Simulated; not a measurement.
The system is Mg3Fe.

```
CELL_PARAMETERS angstrom
2.93339 0.00000 0.00000
0.00000 4.66957 0.00000
0.00000 0.00000 5.14882
ATOMIC_POSITIONS crystal
Fe 0.00000 0.00000 0.15881
Mg 0.00000 0.50000 0.85784
Mg 0.50000 0.50000 0.32017
Mg 0.50000 0.00000 0.66317
```

The cell comes from a database or a generator and needn't be the stable form of this composition.

* Program: an electronic-structure code
* Task: relaxation of cell and atoms
* Functional: PBE
* Potentials or basis: built-in PAW
* Cutoff: 420 eV (not typed: the program's choice for these potentials)
* k mesh: 7 × 5 × 4
* Occupations: fermi-dirac, width 0.05 eV
* Spin: collinear spin, ferromagnetic start
* Starting moments: [3.0, 0.0, 0.0, 0.0] μB

At the start: volume 17.63 Å³/atom.

How do energy, volume and symmetry change on relaxing?

It ends after 5 steps and the volume is 18.65 Å³/atom (+5.8 %); space group Pmm2 (No. 25, to 0.05 Å); moment 2.44 μB per cell.

The path:
```
step  energy change (eV)  largest force (eV/Å)  volume (Å³)
   1              0.0000                0.2049        70.53
   2             -0.0432                0.0706        74.93
   3             -0.0442                0.0315        74.60
   4             -0.0443                0.0018        74.61
   5             -0.0447                0.0018        74.61
```

Final structure:
```
Fe Mg
1.0
     2.98062    0.00000    0.00000
     0.00000    4.77990    0.00000
     0.00000    0.00000    5.23721
Fe Mg
1 3
Cartesian
  0.0000 0.0000 0.8531
  0.0000 2.3899 4.4642
  1.4903 2.3899 1.6881
  1.4903 0.0000 3.4691
```

Caveat: the plane-wave basis is chosen anew once the cell has moved, so the energies of steps on either side of that aren't comparable.

The PBE cell relaxation behind this (4 atoms in its input) needed 56 s (wall time) on 2 threads of Arm Neoverse V1, with a peak memory of 0.46 GiB. Launch command: `dft run input.yaml --threads 2 --pin off --max-ram 5632MiB --backend cpu --events-out ev --progress --plain --runs-dir out`. The host was shared, and the program was a development build.
